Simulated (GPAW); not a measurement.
# AgCl (Chlorargyrite) (Fm-3m) in GPAW: a series of runs

The runs below take AgCl (Chlorargyrite) through equation of state, band structure, G0W0 quasiparticle levels, with PBEsol, PW91, SCAN, LDA.

Program: GPAW 26.7.0. These are calculated values, not measurements. Logs are shortened: lines on timing, memory, paths and dates and some standing lists are left out, and cuts for length are marked. The log counts tension as positive stress, the text compression.

**The experiment to reproduce.**

From a printed reference work, data compilation, for a bulk crystal of AgCl: band gap 3.249 eV (indirect).

How close the calculation comes is told below.

## 1. The crystal as given

Symmetry: Fm-3m, No. 225, cubic system. Conventional cell: a = 5.470 Å, b = 5.470 Å, c = 5.470 Å, α = 90.00°, β = 90.00°, γ = 90.00°. Around Ag (site symmetry m-3m) lie 6 Cl at 2.73 Å. Cl (site symmetry m-3m) has 6 Ag at 2.73 Å as nearest neighbours.

## 2. Equation of state, PBEsol

run.py reads:

```python
from ase.eos import EquationOfState
from ase.io import Trajectory, read
from ase.units import GPa
from gpaw import GPAW, PW, setup_paths

setup_paths.insert(0, '.')

atoms = read('AgCl.xyz')

traj = Trajectory('eos.traj', 'w')
volumes, energies = [], []
for x in [0.94, 0.96, 0.98, 1.0, 1.02, 1.04, 1.06]:
    a = atoms.copy()
    a.set_cell(atoms.cell * x**(1 / 3), scale_atoms=True)
    calc = GPAW(mode=PW(600),
                xc='PBEsol',
                kpts={'size': (7, 7, 7), 'gamma': True},
                occupations={'name': 'fermi-dirac', 'width': 0.05},
                nbands=23,
                convergence={'density': 1e-05, 'energy': 1e-05},
                maxiter=150,
                txt=f'eos-{x:.2f}.txt')
    a.calc = calc
    energies.append(a.get_potential_energy(force_consistent=True))
    volumes.append(a.get_volume())
    p = -a.get_stress()[:3].mean() / GPa
    calc.write(f'eos-{x:.2f}.gpw')
    traj.write(a)
    print(f'{x:.2f} {volumes[-1]:10.4f} A^3 {energies[-1]:14.6f} eV {p:9.3f} GPa', flush=True)

v0, e0, B = EquationOfState(volumes, energies, eos='birchmurnaghan').fit()
print(f'V0 = {v0:.4f} A^3, E0 = {e0:.6f} eV, B0 = {B / GPa:.2f} GPa')
```

AgCl.xyz reads:

```xyz
2
Lattice="0.0000000000 2.7350000000 2.7350000000 2.7350000000 0.0000000000 2.7350000000 2.7350000000 2.7350000000 0.0000000000" Properties=species:S:1:pos:R:3 pbc="T T T"
Ag     0.0000000000      0.0000000000      0.0000000000
Cl     2.7350000000      2.7350000000      2.7350000000
```

Potentials or basis: PAW data sets generated in the run's folder for this functional, pw.

The run is started by

```console
$ gpaw-setup -f PBEsol Ag Cl
$ OMP_NUM_THREADS=1 python run.py
```

The program printed:

```text
__  _  _
 | _ |_)|_||  |
 |__||  | ||/\| - 26.7.0

Input parameters:
  mode=PW(ecut=600.0),
  convergence={'density': 1e-05, 'energy': 1e-05},
  kpts=MonkhorstPack(size=(7, 7, 7), gamma=True),
  maxiter=150,
  nbands=23,
  occupations=Occupations(name='fermi-dirac', width=0.05),
  xc=XC(name='PBEsol')

Diagonalizing LCAO Hamiltonian
Converting LCAO to pw mode

               Cl

       Ag

Atoms  # Å, Bohr magnetons
|   | symbol |        x |        y |        z |    initial magnetic moments |
|---|--------|----------|----------|----------|-----------------------------|
| 0 |     Ag | 0.000000 | 0.000000 | 0.000000 | ( 0.0000,  0.0000,  0.0000) |
| 1 |     Cl | 2.698036 | 2.698036 | 2.698036 | ( 0.0000,  0.0000,  0.0000) |

Unit cell  # Å
| periodic |        x |        y |        z |  lengths |    angles |
|----------|----------|----------|----------|----------|-----------|
|      yes | 0.000000 | 2.698036 | 2.698036 | 3.815599 | 60.000000 |
|      yes | 2.698036 | 0.000000 | 2.698036 | 3.815599 | 60.000000 |
|      yes | 2.698036 | 2.698036 | 0.000000 | 3.815599 | 60.000000 |

Number of symmetries: 48
Symmetry operations  # r_c * U_cc + t_c -> r_c
|    | kind |            matrix            |
|----|------|------------------------------|
|  0 |  σ   |  1, 0, 0,  1, 0,-1,  1,-1, 0 |
|  1 |  C2  |  1, 0, 0,  1,-1, 0,  1, 0,-1 |
|  2 |  E   |  1, 0, 0,  0, 1, 0,  0, 0, 1 |
|  3 |  σ   |  1, 0, 0,  0, 0, 1,  0, 1, 0 |
|  4 |  C4  |  1, 0,-1,  1, 0, 0,  1,-1, 0 |
|  5 |  S6  |  1, 0,-1,  1,-1, 0,  1, 0, 0 |
|  6 |  σ   |  1, 0,-1,  0, 1,-1,  0, 0,-1 |
|  7 |  C3  |  1, 0,-1,  0, 0,-1,  0, 1,-1 |
|  8 |  S6  |  1,-1, 0,  1, 0, 0,  1, 0,-1 |
|  9 |  C4  |  1,-1, 0,  1, 0,-1,  1, 0, 0 |
| 10 |  C3  |  1,-1, 0,  0,-1, 1,  0,-1, 0 |
| 11 |  σ   |  1,-1, 0,  0,-1, 0,  0,-1, 1 |
| 12 |  σ   |  0, 1, 0,  1, 0, 0,  0, 0, 1 |
| 13 |  C4  |  0, 1, 0,  0, 1,-1, -1, 1, 0 |
| 14 |  C3  |  0, 1, 0,  0, 0, 1,  1, 0, 0 |
| 15 |  S6  |  0, 1, 0, -1, 1, 0,  0, 1,-1 |
| 16 |  C2  |  0, 1,-1,  1, 0,-1,  0, 0,-1 |
| 17 |  σ   |  0, 1,-1,  0, 1, 0, -1, 1, 0 |
| 18 |  S4  |  0, 1,-1,  0, 0,-1,  1, 0,-1 |
| 19 |  C4  |  0, 1,-1, -1, 1, 0,  0, 1, 0 |
| 20 |  C3  |  0, 0, 1,  1, 0, 0,  0, 1, 0 |
| 21 |  σ   |  0, 0, 1,  0, 1, 0,  1, 0, 0 |
| 22 |  S6  |  0, 0, 1,  0,-1, 1, -1, 0, 1 |
| 23 |  C4  |  0, 0, 1, -1, 0, 1,  0,-1, 1 |
| 24 |  S4  |  0, 0,-1,  1, 0,-1,  0, 1,-1 |
| 25 |  C3  |  0, 0,-1,  0, 1,-1,  1, 0,-1 |
| 26 |  C2  |  0, 0,-1,  0,-1, 0, -1, 0, 0 |
| 27 |  S6  |  0, 0,-1, -1, 0, 0,  0,-1, 0 |
| 28 |  S4  |  0,-1, 1,  1,-1, 0,  0,-1, 0 |
| 29 |  C4  |  0,-1, 1,  0, 0, 1, -1, 0, 1 |
| 30 |  C2  |  0,-1, 1,  0,-1, 0,  1,-1, 0 |
| 31 |  σ   |  0,-1, 1, -1, 0, 1,  0, 0, 1 |
| 32 |  C3  |  0,-1, 0,  1,-1, 0,  0,-1, 1 |
| 33 |  S6  |  0,-1, 0,  0, 0,-1, -1, 0, 0 |
| 34 |  S4  |  0,-1, 0,  0,-1, 1,  1,-1, 0 |
| 35 |  C2  |  0,-1, 0, -1, 0, 0,  0, 0,-1 |
| 36 |  C2  | -1, 1, 0,  0, 1, 0,  0, 1,-1 |
| 37 |  S6  | -1, 1, 0,  0, 1,-1,  0, 1, 0 |
| 38 |  S4  | -1, 1, 0, -1, 0, 1, -1, 0, 0 |
| 39 |  C3  | -1, 1, 0, -1, 0, 0, -1, 0, 1 |
| 40 |  S6  | -1, 0, 1,  0, 0, 1,  0,-1, 1 |
| 41 |  C2  | -1, 0, 1,  0,-1, 1,  0, 0, 1 |
| 42 |  C3  | -1, 0, 1, -1, 1, 0, -1, 0, 0 |
| 43 |  S4  | -1, 0, 1, -1, 0, 0, -1, 1, 0 |
| 44 |  C2  | -1, 0, 0,  0, 0,-1,  0,-1, 0 |
| 45 |  i   | -1, 0, 0,  0,-1, 0,  0, 0,-1 |
| 46 |  σ   | -1, 0, 0, -1, 1, 0, -1, 0, 1 |
| 47 |  C2  | -1, 0, 0, -1, 0, 1, -1, 1, 0 |

BZ-sampling:
  Number of BZ points: 343
  Number of IBZ points: 20

  Monkhorst-Pack size: [7, 7, 7]
  Monkhorst-Pack shift: [0, 0, 0]

K-points  # in reciprocal-cell coordinates
|     |                                coordinates |     weight |
|-----|--------------------------------------------|------------|
|   0 | (  0.00000000,   0.00000000,   0.00000000) | 0.00291545 |
|   1 | (  0.14285714,   0.14285714,   0.00000000) | 0.01749271 |
|   2 | (  0.14285714,   0.14285714,   0.14285714) | 0.02332362 |
|   3 | (  0.28571429,   0.14285714,   0.14285714) | 0.03498542 |
|   4 | (  0.28571429,   0.28571429,   0.00000000) | 0.01749271 |
|   5 | (  0.28571429,   0.28571429,   0.14285714) | 0.06997085 |
|   6 | (  0.28571429,   0.28571429,   0.28571429) | 0.02332362 |
|   7 | (  0.42857143,  -0.28571429,  -0.28571429) | 0.03498542 |
|   8 | (  0.42857143,   0.28571429,  -0.42857143) | 0.13994169 |
|   9 | (  0.42857143,   0.28571429,  -0.28571429) | 0.06997085 |
| ... |                                            |            |
|  19 | (  0.42857143,   0.42857143,   0.42857143) | 0.02332362 |

Plane wave coefficients: 1363
Cutoff: 600.0 eV

Spin-components: 1 (collinear spins)
Bands:           23
Projectors:      11
Spin-degeneracy: 2
Datatype:        complex128

Parallelization:
  kpt:    1
  domain: 1
  band:   1

Density:
  Valence electrons: 24.0
  Components: 1
  Grid points: [24 24 24]
  Charge: 0.0  # |e|

Potential:
  Grid points: [24 24 24]

species:
  Ag:
    name:    Silver
    Z:       47.0
    valence: 17
    core:    30
    charge:  0.0  # [|e|]
    compensation charges:
      type: gauss
      rc: 0.40  # [Å]
      lmax: 2
    cutoffs:
      filter: 2.35  # [Å]
      core: 2.19  # [Å]
    projectors
    | kind |    occ | energy [eV] | rcut [Å] |
    |------|--------|-------------|----------|
    |   5s |  1.000 |      -4.417 |    1.286 |
    |   4p |  6.000 |     -58.524 |    1.328 |
    |   5p |  0.000 |      -0.670 |    1.328 |
    |   4d | 10.000 |      -7.455 |    1.180 |
    |    s |        |      22.795 |    1.286 |
    |    d |        |      19.756 |    1.180 |

    Using partial waves for Ag as LCAO basis

  Cl:
    name:    Chlorine
    Z:       17.0
    valence: 7
    core:    10
    charge:  0.0  # [|e|]
    compensation charges:
      type: gauss
      rc: 0.25  # [Å]
      lmax: 2
    cutoffs:
      filter: 1.40  # [Å]
      core: 1.49  # [Å]
    projectors
    | kind |    occ | energy [eV] | rcut [Å] |
    |------|--------|-------------|----------|
    |   3s |  2.000 |     -20.615 |    0.794 |
    |   3p |  5.000 |      -8.561 |    0.794 |
    |    s |        |       6.597 |    0.794 |
    |    p |        |      18.651 |    0.794 |
    |    d |        |       0.000 |    0.794 |

    Using partial waves for Cl as LCAO basis

Reference energy: -157065.071766  # eV

eigensolver:
[... 26 lines left out ...]
convergence criteria:
- Maximum integral of absolute [dens]ity change: 1e-05 electrons / valence electron
- Maximum [total energy] change in last 3 cyles: 1e-05 eV / valence electron
- Maximum integral of absolute [eigenst]ate change: 4e-08 eV^2 / valence electron
maximum number of iterations: 150

SCF iterations
|iter     | |      energy | eigst |  dens |
|---------|-|-------------|-------|-------|
|iter:   1| |   -6.281433 | -0.45 |       |
|iter:   2| |   -6.256240 | -2.26 | -1.58 |
|iter:   3| |   -6.151162 | -2.50 | -1.62 |
|iter:   4| |   -6.149117 | -3.98 | -2.07 |
|iter:   5| |   -6.148670 | -4.51 | -2.50 |
|iter:   6| |   -6.148684 | -5.76 | -3.19 |
|iter:   7| |   -6.148686c| -7.24 | -3.82 |
|iter:   8| |   -6.148686c| -7.83c| -4.87 |
|iter:   9| |   -6.148686c| -8.72c| -5.68c|

Converged in 9 steps
Energy contributions relative to reference atoms: (reference = -157065.071766)

Energy contributions:
  Kinetic:          11.232610
  Coulomb:         -10.480875
  Zero:              0.070836
  External:          0.000000
  Xc:               -6.971251
  Entropy:          -0.000011
  Spinorbit:         0.000000
  ----------------------------
  Free energy:      -6.148692
  Extrapolated:     -6.148686

dipole moment: (-16.524895, -16.524895, -16.524895)  # |e|*Ang

Fermi level: 5.438
Eigenvalues  # (at kpt = [0.000, 0.000, 0.000])
| band index |      eig [eV] | occ [0-2] |
|------------|---------------|-----------|
|          0 |       -48.477 |     2.000 |
|        ... |               |           |
|          4 |         2.189 |     2.000 |
|          5 |         2.189 |     2.000 |
|          6 |         2.189 |     2.000 |
|          7 |         2.237 |     2.000 |
|          8 |         2.237 |     2.000 |
|          9 |         2.337 |     2.000 |
[... 8 lines left out ...]
|         18 |        18.583 |     0.000 |
|         19 |        18.740 |     0.000 |
|        ... |               |           |
|         22 |        25.613 |     0.000 |

Gap: 0.795 eV
Transition (v -> c):
  (s=0, k=19, n=11, [0.43, 0.43, 0.43]) -> (s=0, k=0, n=12, [0.00, 0.00, 0.00])
Direct/indirect transitions are different
Direct gap: 3.384 eV
Transition at: (s=0, k=2, n=11, [0.14, 0.14, 0.14])

Stress tensor  # eV/Ang^3
|         x |         y |         z |
|-----------|-----------|-----------|
| -0.011672 |  0.000000 |  0.000000 |
|  0.000000 | -0.011672 | -0.000000 |
|  0.000000 | -0.000000 | -0.011672 |

# Writing to eos-0.96.gpw (mode='')
```

Wall time 2.3 min (1 thread of Intel Xeon Platinum 8259CL at 2.50GHz (Skylake/Cascade Lake), shared host); peak memory 0.25 GiB.

Results:

```
Equilibrium volume                      : 20.28 Å³/atom
Bulk modulus                            : 56 GPa
Pressure derivative of the bulk modulus : 5.3
```

Energy against volume, from the lowest point:
| volume (Å³/atom) | energy (meV/atom) |
| --- | --- |
| 19.231 | 10.41 |
| 19.640 | 3.51 |
| 20.049 | 0.22 |
| 20.458 | 0.00 |
| 20.868 | 2.55 |
| 21.277 | 7.52 |
| 21.686 | 14.63 |

## 3. Band structure, PW91, spin-orbit coupling, no magnetisation

run.py reads:

```python
import numpy as np
from ase.dft.bandgap import bandgap
from ase.io import read, write
from ase.units import GPa
from gpaw import GPAW, PW, setup_paths
from gpaw.spinorbit import soc_eigenstates

setup_paths.insert(0, '.')

atoms = read('AgCl.xyz')

calc = GPAW(mode=PW(600),
            xc='GGA_X_PW91+GGA_C_PW91',
            kpts={'size': (7, 7, 7), 'gamma': True},
            occupations={'name': 'fermi-dirac', 'width': 0.05},
            nbands=23,
            convergence={'density': 1e-05, 'energy': 1e-05},
            maxiter=150,
            txt='gpaw.txt')
atoms.calc = calc
energy = atoms.get_potential_energy()
forces = atoms.get_forces()
stress = atoms.get_stress()
calc.write('gs.gpw')
write('result.traj', atoms)
print(f'Energy: {energy:.6f} eV')
print('Forces (eV/A):')
print(forces.round(4))
print('Stress (GPa):', (stress / GPa).round(3))
print('Fermi level:', round(calc.get_fermi_level(), 4), 'eV')
print(f'Gap: {bandgap(calc)[0]:.4f} eV, direct: {bandgap(calc, direct=True)[0]:.4f} eV')

path = atoms.cell.bandpath('GXWKGLUWLK,UX', npoints=80, eps=1e-4)
bs_calc = calc.fixed_density(kpts=path, symmetry='off', nbands=35,
                             convergence={'bands': 'CBM+6.0', 'eigenstates': 1e-6}, txt='bands.txt')
bs = bs_calc.band_structure()
bs.write('bs.json')
print(f'Gap on the path: {bandgap(bs_calc)[0]:.4f} eV')

soc = soc_eigenstates(bs_calc, theta=90, phi=45)
np.savetxt('soc_bands.dat', soc.eigenvalues(), fmt='%.4f')
mesh = soc_eigenstates('gs.gpw', theta=90, phi=45)
np.savetxt('soc_mesh.dat', mesh.eigenvalues(), fmt='%.4f')
print('Fermi level with spin-orbit coupling:', round(mesh.fermi_level, 4), 'eV')
```

AgCl.xyz is that of step 2.

Potentials or basis: PAW data sets generated in the run's folder for this functional, pw.

The run is started by

```console
$ gpaw-setup -f GGA_X_PW91+GGA_C_PW91 Ag Cl
$ OMP_NUM_THREADS=1 python run.py
```

Wall time 66 s (1 thread of Intel Xeon Platinum 8259CL at 2.50GHz (Skylake/Cascade Lake), shared host); peak memory 0.3 GiB.

Results (log left out):

```yaml
Free_energy: -5.5342 eV
Pressure: 3.6 GPa
Band_gap_on_the_k_mesh: 0.90 eV, indirect (least direct gap 3.25 eV)
Band_gap_along_the_path: 0.82 eV, indirect (least direct gap 3.06 eV)
```

Levels at the corners of the path, in eV from the valence-band top:
```tsv
point	band 20	band 21	band 22	band 23	band 24	band 25	band 26	band 27	band 28
Γ	-2.46	-2.43	-2.43	-2.43	-2.43	0.82	0.82	10.62	10.62
X	-2.39	-1.95	-1.95	-1.82	-1.82	2.22	2.22	7.88	7.88
W	-1.96	-1.89	-1.89	-1.28	-1.28	4.17	4.17	7.74	7.74
K	-1.93	-1.68	-1.68	-1.14	-1.14	3.51	3.51	7.18	7.18
Γ	-2.46	-2.43	-2.43	-2.43	-2.43	0.82	0.82	10.62	10.62
L	-1.82	-0.05	-0.05	0.00	0.00	4.05	4.05	6.68	6.68
U	-1.92	-1.68	-1.68	-1.14	-1.14	3.51	3.51	7.18	7.18
W	-1.96	-1.89	-1.89	-1.28	-1.28	4.17	4.17	7.74	7.74
L	-1.82	-0.05	-0.05	0.00	0.00	4.05	4.05	6.68	6.68
K	-1.93	-1.68	-1.68	-1.14	-1.14	3.51	3.51	7.18	7.18
U	-1.92	-1.68	-1.68	-1.14	-1.14	3.51	3.51	7.18	7.18
X	-2.39	-1.95	-1.95	-1.82	-1.82	2.22	2.22	7.88	7.88
```

Caveat: spin-orbit coupling was added after a scalar SCF, so levels and gaps hold it while energy, forces, pressure and moments don't; this program's spin-orbit splittings come out too wide for heavy elements; the mesh misses the band edges, which the band path finds closer together.

## 4. Equation of state, SCAN

run.py reads:

```python
from ase.eos import EquationOfState
from ase.io import Trajectory, read
from ase.units import GPa
from gpaw import GPAW, PW

atoms = read('POSCAR')

traj = Trajectory('eos.traj', 'w')
volumes, energies = [], []
for x in [0.94, 0.96, 0.98, 1.0, 1.02, 1.04, 1.06]:
    a = atoms.copy()
    a.set_cell(atoms.cell * x**(1 / 3), scale_atoms=True)
    calc = GPAW(mode=PW(600),
                xc='MGGA_X_SCAN+MGGA_C_SCAN',
                kpts={'size': (7, 7, 7), 'gamma': True},
                occupations={'name': 'fermi-dirac', 'width': 0.05},
                nbands=23,
                convergence={'density': 1e-05, 'energy': 1e-05},
                maxiter=150,
                txt=f'eos-{x:.2f}.txt')
    a.calc = calc
    energies.append(a.get_potential_energy(force_consistent=True))
    volumes.append(a.get_volume())
    p = -a.get_stress()[:3].mean() / GPa
    calc.write(f'eos-{x:.2f}.gpw')
    traj.write(a)
    print(f'{x:.2f} {volumes[-1]:10.4f} A^3 {energies[-1]:14.6f} eV {p:9.3f} GPa', flush=True)

v0, e0, B = EquationOfState(volumes, energies, eos='birchmurnaghan').fit()
print(f'V0 = {v0:.4f} A^3, E0 = {e0:.6f} eV, B0 = {B / GPa:.2f} GPa')
```

POSCAR reads:

```
AgCl
1.0
    0.0000000000      2.7350000000      2.7350000000
    2.7350000000      0.0000000000      2.7350000000
    2.7350000000      2.7350000000      0.0000000000
Ag Cl
1 1
Direct
    0.0000000000      0.0000000000      0.0000000000
    0.5000000000      0.5000000000      0.5000000000
```

Potentials or basis: GPAW PAW data sets (gpaw-data 1.2.1), pw.

The run is started by

```console
$ OMP_NUM_THREADS=1 python run.py
```

Wall time 9.9 min (1 thread of Intel Xeon Platinum 8259CL at 2.50GHz (Skylake/Cascade Lake), shared host); peak memory 0.83 GiB.

The run converged. Its results:

| Quantity | Value |
| --- | --- |
| Equilibrium volume | 21.28 Å³/atom (rough: see the caveat) |
| Bulk modulus | 52 GPa (rough) |

Energy against volume, from the lowest point:
| volume (Å³/atom) | energy (meV/atom) |
| --- | --- |
| 19.231 | 39.43 |
| 19.640 | 24.23 |
| 20.049 | 13.15 |
| 20.458 | 5.65 |
| 20.868 | 1.38 |
| 21.277 | 0.00 |
| 21.686 | 1.19 |

Caveat: the PAW data sets were made with another functional, which shifts forces and pressure a little.

[end of part 1 of 2]
